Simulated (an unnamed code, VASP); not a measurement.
## Two plane-wave programs on RbCl

```
CELL_PARAMETERS angstrom
3.78468 0.00000 0.00000
0.00000 3.78468 0.00000
0.00000 0.00000 3.78468
ATOMIC_POSITIONS crystal
Rb 0.00000 0.00000 0.00000
Cl 0.50000 0.50000 0.50000
```

Measurements of this composition are mostly on another form, of space group No. 225.

Alike in both runs: task relaxation of cell and atoms; functional LDA; k mesh 6 × 6 × 6; occupations gaussian, width 0.02 eV; no spin polarisation.

|  | VASP | unnamed code |
| --- | --- | --- |
| version | VASP 6.6.1 | unnamed code |
| potentials or method | VASP PAW LDA potentials, release 64 (Rb_sv, Cl) | scalar-relativistic, plane waves, PAW |
| plane-wave cutoff (eV) | 600 | 420 |
| valence electrons in the cell | 16 | 16 |

The unnamed code gave:

| Property | Result |
| --- | --- |
| gap on the k mesh at the Fermi level, each at its own relaxed structure (eV) | 5.10 |
| relaxed volume (Å³/atom) | 27.11 |
| relaxed cell length with the largest relative difference (Å) | 3.785 |

Problem. What did VASP give for the same quantities?

Solution. gap on the k mesh at the Fermi level, each at its own relaxed structure (eV): 5.09; relaxed volume (Å³/atom): 27.21; relaxed cell length with the largest relative difference (Å): 3.789.

A k mesh can miss the band edges.
